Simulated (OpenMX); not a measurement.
Crystal: SiO2.

```
Si O
1.0
     5.18680    0.00000    0.00000
     0.00000    8.46472    0.00000
    -2.55106    0.00000    4.56164
Si O
4 8
Direct
  0.71090 0.56358 0.31432
  0.28910 0.06358 0.68568
  0.37758 0.43879 0.64761
  0.62242 0.93879 0.35239
  0.66648 0.75114 0.33402
  0.43629 0.96511 0.52376
  0.55918 0.51224 0.97359
  0.33352 0.25114 0.66598
  0.56371 0.46511 0.47624
  0.44082 0.01224 0.02641
  0.06137 0.52664 0.47094
  0.93863 0.02664 0.52906
```

The cell comes from a database or a generator and needn't be the stable form of this composition.

Base run:

| Quantity | Value |
| --- | --- |
| Program | OpenMX 3.8.5 |
| Functional | LDA |
| Potentials or basis | OpenMX 2013 LDA set, Si7.0-s2p2d1, O6.0-s2p2d1, grid cutoff 400 Ry |
| k mesh | 5 × 3 × 5 |
| Occupations | fermi-dirac, width 0.05 eV |
| Spin | no spin polarisation |

Its results: band gap on the k mesh 5.90 eV, direct; pressure -1.7 GPa; largest force 0.109 eV/Å.

Problem. The run is repeated on the same cell with these changes: functional from LDA to PBE; potentials or basis from OpenMX 2013 LDA set, Si7.0-s2p2d1, O6.0-s2p2d1, grid cutoff 400 Ry to OpenMX 2013 PBE set, Si7.0-s2p2d1, O6.0-s2p2d1, grid cutoff 400 Ry. What comes out?

Solution. Band gap on the k mesh 5.98 eV, direct; pressure 3.6 GPa; largest force 0.376 eV/Å.

Caveats: the basis of atomic orbitals isn't converged, which shifts pressures, moduli and gaps.

Wall time of the runs with 12 atoms in the input: LDA band structure, 10 min; PBE band structure, 10 min. They ran on one thread of AMD EPYC 7571. Launch command: `openmx SiO2.dat -nt 1 > SiO2.std`. The times give a sense of scale, and aren't a controlled comparison. The hosts were shared, so the times are rough.
